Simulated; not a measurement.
Ge:

```
Ge
1.0
    -2.57449    2.57449    1.39741
     2.57449   -2.57449    1.39741
     2.57449    2.57449   -1.39741
Ge
2
Cartesian
  0.0000 0.0000 1.3974
  2.5745 0.0000 0.6987
```

This isn't the form of Ge at room conditions, which is diamond.

Base run:

| Item | Value |
| --- | --- |
| Program | unnamed code |
| Functional | PBEsol |
| Potentials or basis | all-electron LAPW, scalar-relativistic |
| Cutoff | 255 eV |
| Density cutoff | 1018 eV |
| Basis error allowed | 0.001 eV/atom |
| k mesh | 11 × 11 × 11 |
| Occupations | fermi-dirac, width 0.05 eV |
| Spin | no spin polarisation |

Its results: pressure -0.6 GPa.

Problem. The run is repeated on the same cell with these changes: functional from PBEsol to r2SCAN. What comes out?

Solution. Pressure 0.6 GPa.

Not every run made on this cell is shown here.

Wall-clock times with 2 atoms in the input: PBEsol band structure, 30 s; r2SCAN band structure, 31 s. They ran on one thread of Arm Neoverse V1. This isn't a like-for-like benchmark. The hosts were shared, so the times are rough. The program was a development build.
